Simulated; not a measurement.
This script for the Python package of the program (0.2.0) starts 2 runs on K2Se, space group Fm-3m. What input does the engine get in each?

The script, `k2se_soc.py`:
```python
"""What spin-orbit coupling does to the bands of K2Se."""

from dataclasses import dataclass
import warnings

import dft as az
from ase import Atoms


@dataclass
class Options:
    smearing: str = "fixed"


cfg = Options()

warnings.simplefilter("ignore", az.DeckWarning)

atoms = Atoms(
    ["K", "K", "Se"],
    scaled_positions=[
        (0.25, 0.25, 0.25),
        (0.75, 0.75, 0.75),
        (0.0, 0.0, 0.0),
    ],
    cell=[
        (0.0, 3.838, 3.838),
        (3.838, 0.0, 3.838),
        (3.838, 3.838, 0.0),
    ],
    pbc=True,
)
xtal = az.Crystal.from_ase(atoms)

model = (
    xtal.calculation()
    .functional(az.Functional.PBESOL)
    .occupations(cfg.smearing)
    .kpoints(4)
    .band_table()
)
for label, variant in (("scalar-relativistic", model), ("spin-orbit", model.spin(soc=True))):
    data = variant.run(threads=1, pin="off").report
    zero = data["band_edges_ev"][0] if data.get("band_edges_ev") else data["fermi_energy_ev"]
    near = [round(e - zero, 3) for e in data["eigenvalues_ev"][0] if abs(e - zero) < 3]
    print(label)
    print("  band edges (eV):", [round(e, 3) for e in data.get("band_edges_ev") or []] or "none reported")
    print("  levels at k =", data["kpoints_frac"][0], "within 3 eV of the zero:", near)
```

Run 1:
```yaml
crystal:
  lattice:
    - [0.0, 3.838, 3.838]
    - [3.838, 0.0, 3.838]
    - [3.838, 3.838, 0.0]
  atoms:
    - { symbol: K, position: [0.25, 0.25, 0.25] }
    - { symbol: K, position: [0.7499999999999999, 0.7499999999999999, 0.7499999999999999] }
    - { symbol: Se, position: [0.0, 0.0, 0.0] }
kpoints:
  mp_grid:
    grid: [4, 4, 4]
hamiltonian:
  xc: pbesol
scf:
  occupations:
    method: fixed
output:
  eigenvalues: true
```

Run 2, against run 1:
```diff
+magnetization:
+  noncollinear: true
+  spin_orbit: true
```

`python k2se_soc.py` gives:
```text
scalar-relativistic
  band edges (eV): [2.709, 4.767]
  levels at k = [0.0, 0.0, 0.0] within 3 eV of the zero: [-0.136, -0.136, -0.136, 2.058]
spin-orbit
  band edges (eV): [2.802, 4.766]
  levels at k = [0.0, 0.0, 0.0] within 3 eV of the zero: [-0.43, -0.43, -0.134, -0.134, -0.134, -0.134, 1.964, 1.964]
```

Notes:
- The computed bands are complete only to about 5.4 eV above the Fermi level.
- The starting cell is as deposited in a crystallographic database; the results hold for this polymorph, which needn't be the stable one.
- Levels are Kohn-Sham eigenvalues on this mesh.
- With spin-orbit coupling each level holds one electron and, with inversion or at time-reversal points, comes in pairs; a window in energy can cut a split set.
- Hardware and time: 6.4 s on 1 thread of Arm Neoverse V2 (shared host), peak memory 0.58 GiB.
